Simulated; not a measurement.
A ZrSi cell: a random packing of atoms, relaxed.

```
CELL_PARAMETERS angstrom
6.19864 -0.07995 0.22058
-0.06371 5.73316 -0.84700
0.16756 -0.78858 7.44176
ATOMIC_POSITIONS crystal
Zr 0.10679 0.96949 0.72340
Zr 0.80489 0.52757 0.77873
Zr 0.32292 0.30896 0.21476
Zr 0.63195 0.90303 0.51311
Zr 0.09867 0.78538 0.15952
Zr 0.30887 0.46229 0.63925
Zr 0.79948 0.15463 0.07941
Si 0.65516 0.37882 0.42635
Si 0.45863 0.84232 0.89868
Si 0.99587 0.17285 0.44276
Si 0.12318 0.37955 0.94187
Si 0.62105 0.69295 0.14183
Si 0.49337 0.23106 0.84910
Si 0.99969 0.59747 0.44662
```

These are results of an electronic-structure code, DFT PBEsol, scalar-relativistic, plane waves, PAW, not measurements.

Cutoff 420 eV; k points 6×6×5 on the computed 14-atom cell (Γ-centred); Gaussian smearing, width 0.10 eV; no spin polarisation.

**Question.** Describe its local order.

**Answer.** Counting as bonded all pairs within 1.2 times the summed covalent radii:

```csv
atom → neighbour,mean count,mean length (Å),spread (Å)
Si → Si,1.71,2.45,0.04
Si → Zr,6.43,2.82,0.18
Zr → Si,6.43,2.82,0.18
Zr → Zr,8.86,3.56,0.34
```

Angles between all pairs of such bonds at an atom (mean ± spread): 99 ± 31° at Si, 95 ± 35° at Zr.

**Question.** Does it have a gap?

**Answer.** It has no gap on the mesh. Levels at Γ next to the Fermi level (eV from it): -1.20, -0.92, -0.71, -0.48, -0.25, -0.03, 0.29, 0.37, 0.68, 0.80, 0.96, 1.06. It lies 0.57 eV/atom below the elements' standard states (static lattices, no corrections for gases).

Cost: 2 runs of about 5.9 core-minutes in all (earlier runs that led there not counted), on Intel Xeon Processor @ 2.70GHz (shared hosts).